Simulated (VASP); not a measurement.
# HfO2 (Fm-3m) in VASP: further runs, part 2 of 3

VASP 6.6.1.

**3. Relaxation of cell and atoms, PBEsol**

This run uses another cell than the first one, of 11.15 Å³/atom, 1.041 times its volume.

INCAR reads:

```
ALGO = Normal ; EDIFF = 1E-6
EDIFFG = -0.01 ; ENCUT = 600
GGA = PS ; IBRION = 2
ISIF = 3 ; ISMEAR = 0
KPAR = 4 ; LASPH = T
LCHARG = F ; LREAL = F
LWAVE = F ; NELM = 80
NSW = 90 ; PREC = Accurate
SIGMA = 0.03
```

KPOINTS reads:

```
k-points
0
Gamma
  10 10 10
```

POSCAR reads:

```
HfO2
1.0
    0.0000000000      2.5575000000      2.5575000000
    2.5575000000      0.0000000000      2.5575000000
    2.5575000000      2.5575000000      0.0000000000
Hf O
1 2
Direct
    0.0000000000      0.0000000000      0.0000000000
    0.2500000000      0.2500000000      0.2500000000
    0.7500000000      0.7500000000      0.7500000000
```

Potentials or basis: VASP PAW PBE potentials, release 64 (Hf_pv, O).

Started as:

```bash
$ cat potpaw_PBE.64/Hf_pv/POTCAR potpaw_PBE.64/O/POTCAR > POTCAR
$ mpirun -np 4 vasp_std > vasp.out
```

OUTCAR:

```text
EDIFF = 1E-6
   EDIFFG = -0.01
   ENCUT = 600
   GGA = PS
   IBRION = 2
   ISIF = 3
   ISMEAR = 0
   LASPH = T
   LREAL = F
   NELM = 80
   NSW = 90
   PREC = Accurate

 ion  position               nearest neighbor table
   1  0.000  0.000  0.000-   3 2.21   3 2.21   3 2.21   2 2.21   3 2.21   2 2.21   2 2.21   2 2.21

   2  0.250  0.250  0.250-   1 2.21   1 2.21   1 2.21   1 2.21
   3  0.750  0.750  0.750-   1 2.21   1 2.21   1 2.21   1 2.21

  LATTYP: Found a face centered cubic cell.
 ALAT       =     5.1150000000

  Lattice vectors:

 A1 = (   0.0000000000,   2.5575000000,   2.5575000000)
 A2 = (   2.5575000000,   0.0000000000,   2.5575000000)
 A3 = (   2.5575000000,   2.5575000000,   0.0000000000)

Analysis of symmetry for initial positions (statically):
=====================================================================
 Subroutine PRICEL returns:
 Original cell was already a primitive cell.

 Routine SETGRP: Setting up the symmetry group for a
 face centered cubic supercell.

 Subroutine GETGRP returns: Found 48 space group operations
 (whereof 48 operations were pure point group operations)
 out of a pool of 48 trial point group operations.

The static configuration has the point symmetry O_h .

Analysis of symmetry for dynamics (positions and initial velocities):
=====================================================================
 Subroutine PRICEL returns:
 Original cell was already a primitive cell.

 Routine SETGRP: Setting up the symmetry group for a
 face centered cubic supercell.

 Subroutine GETGRP returns: Found 48 space group operations
 (whereof 48 operations were pure point group operations)
 out of a pool of 48 trial point group operations.

The dynamic configuration has the point symmetry O_h .

 Subroutine INISYM returns: Found 48 space group operations
 (whereof 48 operations are pure point group operations),
 and found     1 'primitive' translations

----------------------------------------------------------------------------------------

                                     Primitive cell

  volume of cell :      33.4562

[... 139 lines left out ...]
  free energy    TOTEN  =       -31.56317728 eV

  energy without entropy =      -31.56317728  energy(sigma->0) =      -31.56317728

------------------------ aborting loop because EDIFF is reached ----------------------------------------

  FORCE on cell =-STRESS in cart. coord.  units (eV):
  Direction    XX          YY          ZZ          XY          YZ          ZX
  --------------------------------------------------------------------------------------
  -------------------------------------------------------------------------------------
  Total       -2.8703635     -2.8703635     -2.8703635      0.0000000     -0.0000000      0.0000000
  in kB     -137.4581708   -137.4581708   -137.4581708      0.0000000     -0.0000000      0.0000000
  external PRESSURE =    -137.4581708 kB  Pullay stress =       0.0000000 kB
[... 98 lines left out ...]
--------------------------------------- Ionic step        4  -------------------------------------------

 number of electron      22.0000001 magnetization

 Free energy of the ion-electron system (eV)
  ---------------------------------------------------
  ext. energy  EPLUGINS =         0.00000000
  ---------------------------------------------------
  free energy    TOTEN  =       -31.64711064 eV

  energy without entropy =      -31.64711064  energy(sigma->0) =      -31.64711064

 E-fermi :   4.5356     XC(G=0): -12.2681

 val. band max:        4.3934918748   @ k =   0.5000   0.5000   0.0000
 cond. band min:       8.1445429076   @ k =   0.5000   0.5000   0.0000
 fundamental gap:      3.7510510328
 Fermi energy:         4.5356071898

 k-point     1 :       0.0000    0.0000    0.0000
  band No.  band energies     occupation
      1     -25.0938      2.00000
      2     -25.0938      2.00000
      3     -25.0938      2.00000
      4     -14.4876      2.00000
      5     -11.2318      2.00000
      6      -1.1989      2.00000
      7      -1.1989      2.00000
      8      -1.1989      2.00000
      9       3.7615      2.00000
     10       3.7615      2.00000
     11       3.7615      2.00000
     12       8.2434      0.00000
     13       8.2434      0.00000
     14      10.2841      0.00000
[... 401 lines left out ...]
      2     -25.2248      2.00000
      3     -25.2051      2.00000
      4     -12.6666      2.00000
      5     -12.3753      2.00000
      6      -1.2909      2.00000
      7       0.1393      2.00000
      8       0.1447      2.00000
      9       2.8886      2.00000
     10       3.2448      2.00000
     11       3.2609      2.00000
     12       8.6753      0.00000
     13       9.5251      0.00000
     14      12.3638      0.00000
     15      12.7648      0.00000

 [... further k-points ...]

------------------------ aborting loop because EDIFF is reached ----------------------------------------

  FORCE on cell =-STRESS in cart. coord.  units (eV):
  Direction    XX          YY          ZZ          XY          YZ          ZX
  --------------------------------------------------------------------------------------
  -------------------------------------------------------------------------------------
  Total       -0.0094557     -0.0094557     -0.0094557     -0.0000000     -0.0000000      0.0000000
  in kB       -0.4793822     -0.4793822     -0.4793822     -0.0000000     -0.0000000      0.0000000
  external PRESSURE =      -0.4793822 kB  Pullay stress =       0.0000000 kB
[... 18 lines left out ...]
  FREE ENERGIE OF THE ION-ELECTRON SYSTEM (eV)
  ---------------------------------------------------
  free  energy   TOTEN  =       -31.6471106398 eV

  energy  without entropy=      -31.6471106398  energy(sigma->0) =      -31.64711064

 reached required accuracy - stopping structural energy minimisation
```

OSZICAR:

```text
N       E                     dE             d eps       ncg     rms          rms(c)
DAV:   1     0.106599843968E+03    0.10660E+03   -0.14092E+04  1410   0.161E+03
DAV:   2    -0.327622428414E+02   -0.13936E+03   -0.13668E+03  1845   0.336E+02
DAV:   3    -0.368426408474E+02   -0.40804E+01   -0.40770E+01  1746   0.562E+01
DAV:   4    -0.368663909031E+02   -0.23750E-01   -0.23748E-01  1830   0.470E+00
[... 38 lines left out ...]
DAV:   1    -0.316472462686E+02   -0.17929E-03   -0.34879E-03  1592   0.578E-01    0.190E-01
DAV:   2    -0.316471313523E+02    0.11492E-03   -0.51737E-04  1501   0.176E-01    0.586E-02
DAV:   3    -0.316471140177E+02    0.17335E-04   -0.24744E-05  1712   0.455E-02    0.394E-02
DAV:   4    -0.316471104313E+02    0.35863E-05   -0.13497E-05  1802   0.318E-02    0.279E-02
DAV:   5    -0.316471106398E+02   -0.20847E-06   -0.33184E-07   719   0.503E-03
   4 F= -.31647111E+02 E0= -.31647111E+02  d E =-.839334E-01
```

Wall time 25 s (4 MPI ranks of Intel Xeon Platinum 8488C (Sapphire Rapids), shared host); peak memory 0.18 GiB.

Results:

```
Free energy                            : -31.6471 eV
Relaxed volume                         : 10.53 Å³/atom
Relaxed cell                           : a = 3.549 Å, b = 3.549 Å, c = 3.549 Å, α = 60.00°, β = 60.00°, γ = 60.00°
Space group after relaxing (to 0.05 Å) : Fm-3m (No. 225)
Energy gained by relaxing              : 28.0 meV/atom
Ionic steps                            : 4
Pressure after relaxing                : 0.0 GPa
Band gap on the k mesh                 : 3.75 eV, direct
```

Step by step:
```csv
step,energy change (eV),largest force (eV/Å),pressure (GPa),volume (Å³)
1,0.0000,0.0000,-13.75,33.46
2,0.1212,0.0000,27.64,29.03
3,-0.0839,0.0000,-0.33,31.64
4,-0.0839,0.0000,-0.05,31.60
```

Final structure:
```cif
data_structure
_symmetry_space_group_name_H-M 'P 1'
_symmetry_Int_Tables_number 1
_cell_length_a 3.5488
_cell_length_b 3.5488
_cell_length_c 3.5488
_cell_angle_alpha 60.000
_cell_angle_beta 60.000
_cell_angle_gamma 60.000
_cell_volume 31.60
loop_
_atom_site_label
_atom_site_type_symbol
_atom_site_fract_x
_atom_site_fract_y
_atom_site_fract_z
_atom_site_occupancy
Hf1 Hf 0.00000 0.00000 0.00000 1
O1 O 0.25000 0.25000 0.25000 1
O2 O 0.75000 0.75000 0.75000 1
```

Levels at points of the mesh, in eV from the valence-band top:
```tsv
k point	band 9	band 10	band 11	band 12	band 13	band 14
(0.00, 0.00, 0.00)	-0.63	-0.63	-0.63	3.85	3.85	5.89
(0.50, 0.00, 0.00)	-2.84	-1.89	-1.89	4.63	4.63	7.24
(0.50, 0.50, 0.00)	-1.60	-1.60	0.00	3.75	5.59	6.88
```

Caveat: the PAW data sets were made with another functional, which shifts forces and pressure a little; spin-orbit coupling is left out, which moves the levels of the heavy elements.

**4. Relaxation of cell and atoms, HSE06**

This run uses another cell than the first one, of 10.53 Å³/atom, 0.983 times its volume.

POSCAR reads:

```
HfO2                                    
1.0
    0.0000000000      2.5093679133      2.5093679133
    2.5093679133      0.0000000000      2.5093679133
    2.5093679133      2.5093679133      0.0000000000
  Hf              O             
     1     2
Direct
     0.0000000000000000    0.0000000000000000    0.0000000000000000
     0.2500000000000000    0.2500000000000000    0.2500000000000000
     0.7500000000000000    0.7500000000000000    0.7500000000000000
```

INCAR.step1 reads:

```
ALGO = Normal ; EDIFF = 1E-5
ENCUT = 520 ; GGA = PE
ISMEAR = 0 ; KPAR = 4
LASPH = T ; LCHARG = F
LREAL = F ; LWAVE = T
NELM = 80 ; PREC = Accurate
SIGMA = 0.03
```

INCAR.step2 reads:

```
ALGO = Normal ; EDIFF = 1E-6
EDIFFG = -0.01 ; ENCUT = 520
GGA = PE ; HFSCREEN = 0.2
IBRION = 2 ; ISIF = 3
ISMEAR = 0 ; ISTART = 1
KPAR = 4 ; LASPH = T
LCHARG = F ; LHFCALC = T
LREAL = F ; LWAVE = F
NELM = 80 ; NSW = 25
PREC = Accurate ; PRECFOCK = Fast
SIGMA = 0.03
```

KPOINTS reads:

```
k-points
0
Gamma
  6 6 6
```

Started as:

```bash
$ cat potpaw_PBE.64/Hf_pv/POTCAR potpaw_PBE.64/O/POTCAR > POTCAR
$ cp INCAR.step1 INCAR
$ mpirun -np 4 vasp_std > vasp.out
$ cp INCAR.step2 INCAR
$ mpirun -np 4 vasp_std > vasp.out
```

Run time: 8.3 min. Hardware: 4 MPI ranks of Intel Xeon Platinum 8488C (Sapphire Rapids), shared host; peak memory 0.26 GiB.

The run converged. Its results:

```yaml
Free_energy: -36.3458 eV
Relaxed_volume: 10.57 Å³/atom
Relaxed_cell: a = 3.553 Å, b = 3.553 Å, c = 3.553 Å, α = 60.00°, β = 60.00°, γ = 60.00°
Space_group_after_relaxing_to_0.05_Å: Fm-3m (No. 225)
Energy_gained_by_relaxing: 0.1 meV/atom
Ionic_steps: 3
Pressure_after_relaxing: 0.0 GPa
Band_gap_on_the_k_mesh: 5.45 eV, direct
```

The path:
| step | energy change (eV) | largest force (eV/Å) | pressure (GPa) | volume (Å³) |
| --- | --- | --- | --- | --- |
| 1 | 0.0000 | 0.0000 | 1.08 | 31.60 |
| 2 | 0.0007 | 0.0000 | -1.73 | 31.93 |
| 3 | -0.0004 | 0.0000 | -0.03 | 31.72 |

Final structure:
```
CELL_PARAMETERS angstrom
0.00000 2.51259 2.51259
2.51259 0.00000 2.51259
2.51259 2.51259 0.00000
ATOMIC_POSITIONS crystal
Hf 0.00000 0.00000 0.00000
O 0.25000 0.25000 0.25000
O 0.75000 0.75000 0.75000
```

Levels at points of the mesh, in eV from the valence-band top:
```
           k point  band 9  band 10  band 11  band 12  band 13  band 14
(0.00, 0.00, 0.00)   -0.68    -0.68    -0.68     5.56     5.56     7.66
(0.50, 0.00, 0.00)   -3.01    -2.05    -2.05     6.38     6.38     8.96
(0.50, 0.50, 0.00)   -1.69    -1.69     0.00     5.45     7.44     8.58
```

Caveat: the PAW data sets were made with another functional, which shifts forces and pressure a little; spin-orbit coupling is left out, which moves the levels of the heavy elements.

**5. Relaxation of cell and atoms, r2SCAN**

This run uses another cell than the first one, of 11.15 Å³/atom, 1.041 times its volume.

INCAR reads:

```
SYSTEM = HfO2
PREC = Accurate
ENCUT = 600
EDIFF = 1E-6
ISMEAR = 0
SIGMA = 0.03
LREAL = .False.
LASPH = .True.
NELM = 80
ALGO = Normal
ISIF = 3
LWAVE = .False.
LCHARG = .False.
METAGGA = R2SCAN
LMIXTAU = .True.
IBRION = 2
NSW = 90
EDIFFG = -0.01
```

KPOINTS reads:

```
regular mesh
0
Gamma
  10 10 10
  0 0 0
```

POSCAR reads:

```
HfO2
1.0
    0.0000000000      2.5575000000      2.5575000000
    2.5575000000      0.0000000000      2.5575000000
    2.5575000000      2.5575000000      0.0000000000
Hf O
1 2
Direct
    0.0000000000      0.0000000000      0.0000000000
    0.2500000000      0.2500000000      0.2500000000
    0.7500000000      0.7500000000      0.7500000000
```

Started as:

```bash
$ cat potpaw_PBE.64/Hf_pv/POTCAR potpaw_PBE.64/O/POTCAR > POTCAR
$ mpirun -np 1 vasp_std > vasp.out
```

Wall time 7.7 min (1 thread of Intel Xeon Platinum 8488C (Sapphire Rapids), shared host); peak memory 0.19 GiB.

The run converged. Its results:

```yaml
Free_energy: -68.5651 eV
Relaxed_volume: 10.62 Å³/atom
Relaxed_cell: a = 3.558 Å, b = 3.558 Å, c = 3.558 Å, α = 60.00°, β = 60.00°, γ = 60.00°
Space_group_after_relaxing_to_0.05_Å: Fm-3m (No. 225)
Energy_gained_by_relaxing: 21.4 meV/atom
Ionic_steps: 4
Pressure_after_relaxing: 0.0 GPa
Band_gap_on_the_k_mesh: 4.36 eV, direct
```

The path:
| step | energy change (eV) | largest force (eV/Å) | pressure (GPa) | volume (Å³) |
| --- | --- | --- | --- | --- |
| 1 | 0.0000 | 0.0000 | -12.41 | 33.46 |
| 2 | 0.1157 | 0.0000 | 25.79 | 29.45 |
| 3 | -0.0642 | 0.0000 | -0.36 | 31.88 |
| 4 | -0.0643 | 0.0000 | -0.02 | 31.85 |

Final structure:
```
Hf O
1.0
     0.00000    2.51580    2.51580
     2.51580    0.00000    2.51580
     2.51580    2.51580    0.00000
Hf O
1 2
Direct
  0.00000 0.00000 0.00000
  0.25000 0.25000 0.25000
  0.75000 0.75000 0.75000
```

Levels at points of the mesh, in eV from the valence-band top:
```
           k point  band 7  band 8  band 9  band 10  band 11  band 12  band 13  band 14  band 15
(0.00, 0.00, 0.00)   -5.58   -5.58   -0.65    -0.65    -0.65     4.47     4.47     6.65    11.30
(0.50, 0.00, 0.00)   -4.49   -3.10   -2.86    -1.92    -1.92     5.19     5.19     7.72     9.70
(0.50, 0.50, 0.00)   -3.63   -3.63   -1.59    -1.59     0.00     4.36     6.14     7.39     8.88
```

Caveat: the PAW data sets were made with another functional, which shifts forces and pressure a little; spin-orbit coupling is left out, which moves the levels of the heavy elements.

[end of part 2 of 3]
